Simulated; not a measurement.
Crystal: MnSe.

```
CELL_PARAMETERS angstrom
0.00000 2.73429 2.73429
2.73429 0.00000 2.73429
2.73429 2.73429 0.00000
ATOMIC_POSITIONS crystal
Se 0.50000 0.50000 0.50000
Mn 0.00000 0.00000 0.00000
```

The cell is a database's computed one.

Base run:

* Program: an electronic-structure code
* Functional: PBEsol
* Potentials or basis: all-electron LAPW, scalar-relativistic
* Cutoff: 232 eV
* Density cutoff: 927 eV
* Basis error allowed: 0.001 eV/atom
* k mesh: 8 × 8 × 8
* Occupations: fermi-dirac, width 0.05 eV
* Spin: collinear spin, ferromagnetic start
* Starting moments: [0.0, 4.0] μB
* Hubbard terms: Mn d U = 6 eV

Its results: pressure 1.9 GPa; net moment 5.00 μB per cell; site moments Se +0.05; Mn +4.77 μB.

Task: The run is repeated on the same cell with these changes: functional from PBEsol to LDA; hubbard terms from Mn d U = 6 eV to none. What comes out?

Result: Pressure -9.2 GPa; net moment 4.65 μB per cell; site moments Se +0.14; Mn +4.34 μB.

Several settings changed at once, so the effect can't be laid on one alone.

Caveats: a cell with one magnetic atom can't hold antiferromagnetic order, which such compounds often take; the magnetic state may not be the lowest (some runs); U is the effective U less J, on atomic orbitals that reach past the spheres (some runs).

Not every run made on this cell is shown here.

Run times: of two timed runs behind this (inputs of 2 atoms), the shorter needed 10 s of wall time and the longer 13 s, on 2 threads of Arm Neoverse V2. For example: LDA band structure, 13 s. Launch command: `dft run input.yaml --threads 2 --pin off --max-ram 6144MiB --backend cpu --events-out ev --progress --plain --runs-dir out`. The hosts were shared with other jobs. The program was a development build.
